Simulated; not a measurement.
The cell is a 7-atom cell of Ba2ZrS4 (I4/mmm) from a materials database; cell and atoms were relaxed with r2SCAN. The symmetry is I4/mmm (No. 139, tetragonal); a = 4.982 Å, c = 15.820 Å in the conventional setting, 28.05 Å³ an atom. Ba has 9 S at 3.09–3.54 Å; Zr has 6 S at 2.49–2.58 Å; S has 2 Zr at 2.49 Å and 4 Ba at 3.35 Å; S has 1 Zr at 2.58 Å and 5 Ba at 3.09–3.54 Å.

```
Ba Zr S
1.0
    -2.49121    2.49121    7.91017
     2.49121   -2.49121    7.91017
     2.49121    2.49121   -7.91017
Ba Zr S
2 1 4
Direct
  0.64180 0.64180 0.00000
  0.35820 0.35820 0.00000
  0.00000 0.00000 0.00000
  0.50000 0.00000 0.50000
  0.00000 0.50000 0.50000
  0.83683 0.83683 0.00000
  0.16317 0.16317 0.00000
```

5 runs of the program on this cell differ in the functional (and in the settings that go with it). Levels are in eV from each run's valence top; v1 is the last filled band, c1 the first empty one.

Run A, mean stress +0.2 GPa (compression positive):
```tsv
point	v5	v3	v1	c1	c2	c3
Γ	-0.93	-0.17	-0.15	0.62	1.62	1.62
X	-1.17	-0.69	0.00	3.42	3.57	3.64
P	-1.11	-0.26	-0.19	3.44	3.44	3.63
N	-1.60	-0.62	-0.30	2.08	3.09	3.15
M	-1.17	-0.90	-0.29	0.63	2.21	2.21
S	-1.59	-0.68	-0.24	2.12	3.01	3.14
```

Run B, mean stress 0.0 GPa (compression positive):
```tsv
point	v5	v3	v1	c1	c2	c3
Γ	-0.99	-0.19	-0.16	0.92	1.93	1.93
X	-1.20	-0.71	0.00	3.76	3.96	4.00
P	-1.13	-0.26	-0.21	3.80	3.80	4.02
N	-1.59	-0.64	-0.30	2.39	3.41	3.50
M	-1.17	-0.90	-0.33	0.93	2.50	2.50
S	-1.58	-0.70	-0.24	2.42	3.34	3.49
```

Run C, mean stress -3.8 GPa (compression positive):
```tsv
point	v5	v3	v1	c1	c2	c3
Γ	-0.93	-0.16	-0.15	0.51	1.51	1.51
X	-1.19	-0.71	0.00	3.33	3.46	3.55
P	-1.15	-0.27	-0.18	3.34	3.34	3.52
N	-1.65	-0.63	-0.31	1.99	3.01	3.03
M	-1.18	-0.94	-0.29	0.51	2.13	2.13
S	-1.64	-0.69	-0.25	2.03	2.94	3.03
```

Run D, mean stress -0.6 GPa (compression positive):
```tsv
point	v5	v3	v1	c1	c2	c3
Γ	-1.03	-0.19	-0.17	2.05	3.13	3.13
X	-1.36	-0.79	0.00	5.15	5.35	5.38
P	-1.25	-0.28	-0.19	5.17	5.17	5.45
N	-1.74	-0.69	-0.32	3.65	4.83	4.88
M	-1.26	-0.99	-0.34	2.06	3.78	3.78
S	-1.73	-0.77	-0.26	3.69	4.75	4.88
```

Run E, mean stress -0.6 GPa (compression positive):
```tsv
point	v5	v3	v1	c1	c2	c3
Γ	-1.04	-0.20	-0.18	1.37	2.43	2.43
X	-1.34	-0.78	0.00	4.42	4.64	4.65
P	-1.22	-0.28	-0.19	4.44	4.44	4.72
N	-1.71	-0.69	-0.31	2.94	4.09	4.15
M	-1.25	-0.98	-0.35	1.38	3.06	3.06
S	-1.70	-0.76	-0.25	2.98	4.01	4.15
```

Q: Match the runs to LDA, PBE, r2SCAN, HSE06, PBE0.

A: A is PBE, B is r2SCAN, C is LDA, D is PBE0, E is HSE06. In order of the gap: LDA 0.51, PBE 0.62, r2SCAN 0.92, HSE06 1.37, PBE0 2.05 eV.

Calculated for a static, non-magnetic cell.

Spin-orbit coupling is left out.

The program warns that its thresholds are loose for a hybrid's stress.

Wall times with 7 atoms in the input: LDA single point, 2.6 s; PBE band structure, 3.9 s; r2SCAN single point, 5.4 s; PBE relaxation, 7.4 s; r2SCAN relaxation, 17 s; PBE0 single point, 96 s; HSE06 single point, 1.7 min. They ran on 4 threads of AMD EPYC 9R45 (Zen 5). Launch command: `dft run input.yaml --threads 4 --pin off --max-ram 7372MiB --backend cpu --events-out ev --progress --plain --runs-dir out`. The times give a sense of scale, and aren't a controlled comparison. The hosts were shared, and the program was a development build.
